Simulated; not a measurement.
Runs of the program on KNi2S2. It takes space group I4/mmm (No. 139, tetragonal). The conventional cell has a = 3.791 Å, b = 3.791 Å, c = 12.829 Å, α = 90.00°, β = 90.00°, γ = 90.00°. Around Ni (site symmetry -4m2) lie 4 S at 2.36 Å and 4 Ni at 2.68 Å. K (site symmetry 4/mmm) has 8 S at 3.23 Å as nearest neighbours. S (site symmetry 4mm) is surrounded by 4 Ni at 2.36 Å.

| spin | k mesh | gap on the mesh (eV) | pressure (GPa) | moment (μB) | largest force (eV/Å) |
| --- | --- | --- | --- | --- | --- |
| collinear, ferrimagnetic start | 10 × 10 × 10 | none | -3.3 | 2.52 | 1.22 |
| non-collinear, random start | 7 × 7 × 7 | none | -3.3 | 2.52 | 1.22 |
| collinear, ferromagnetic start | 10 × 10 × 10 | none | -3.3 | 2.52 | 1.22 |
| off | 10 × 10 × 10 | none | (a) | - | 1.72 |
| collinear, random start | 10 × 10 × 10 | none | -3.3 | 2.52 | 1.22 |
| collinear, antiferromagnetic start | 10 × 10 × 10 | none | -3.3 | 2.52 | 1.22 |

Alike in all rows: task single point; level PBE; potentials or basis built-in PAW; cell as given; cutoff (eV) 420; smearing fermi-dirac 0.05 eV.

**Question.** Fill in the values left out.

**Answer.** (a) -4.7.

Caveats: forces of over 1 eV/Å show positions far from the minimum, so gaps and moduli don't describe the material at rest; the starting moments weren't kept (some runs).

A gap of «none» marks a metal or a gap under the smearing width.

Time and hardware: 6 timed runs behind this (PBE single point; inputs of 5 atoms) needed 11 to 86 s of wall time each (median 71 s), on 2 threads of Arm Neoverse V1. Launch command: `dft run input.yaml --threads 2 --pin off --max-ram 5632MiB --backend cpu --events-out ev --progress --plain --runs-dir out`. The hosts were shared, and the program was a development build.
